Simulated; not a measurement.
**Ga2Cu under changes of volume**

One of the cells (15.588 Å³/atom); the others are scaled copies at fixed shape and fractional positions:

```xyz
3
Lattice="2.8300 0.0000 0.0000 0.0000 2.8300 0.0000 0.0000 0.0000 5.8390" Properties=species:S:1:pos:R:3 pbc="T T T"
Ga    1.4150    1.4150    4.1165
Ga    1.4150    1.4150    1.7225
Cu    0.0000    0.0000    0.0000
```

* Program: an electronic-structure code
* Functional: PBE
* Potentials or basis: all-electron LAPW, scalar-relativistic
* Cutoff: 340 eV (chosen from the basis error)
* Basis error allowed: 0.001 eV/atom
* k mesh: 9 × 9 × 5
* Occupations: fermi-dirac, width 0.05 eV
* Spin: no spin polarisation

```csv
volume (Å³/atom),energy over the lowest point (meV/atom),pressure (GPa),largest force (eV/Å)
14.653,?,?,?
14.964,13.51,5.3,0.974
15.276,5.23,3.2,0.954
15.588,0.86,1.3,0.936
15.900,0.00,-0.4,0.920
16.212,2.30,-1.9,0.904
16.523,7.40,-3.2,0.888
```

Question: What does the run at 14.653 Å³/atom give?

Answer: Energy over the lowest point 26.17 meV/atom; pressure 7.7 GPa; largest force 0.995 eV/Å.

Worked out: A Birch-Murnaghan fit of order 3 (a polynomial in V^(-2/3)) to the other rows has its minimum at 15.82 Å³/atom with B0 = V·E''(V) = 84 GPa and B' = 4.5 at fixed shape and positions, which overstates the stiffness. It gives 26.11 meV/atom at 14.653 Å³/atom, against the run's 26.17, and -dE/dV = 7.7 GPa, against 7.7.

Energies are extrapolated to zero smearing.

Time and hardware: 7 timed runs behind this (PBE single point; inputs of 3 atoms) took 40 to 52 s of wall time each (median 49 s), on 2 threads of Intel Xeon at 2.5 GHz (Skylake/Cascade Lake). Launch command: `dft run input.yaml --threads 2 --pin off --max-ram 6144MiB --backend cpu --events-out ev --progress --plain --runs-dir out`. The hosts were shared with other jobs. The program was a development build.
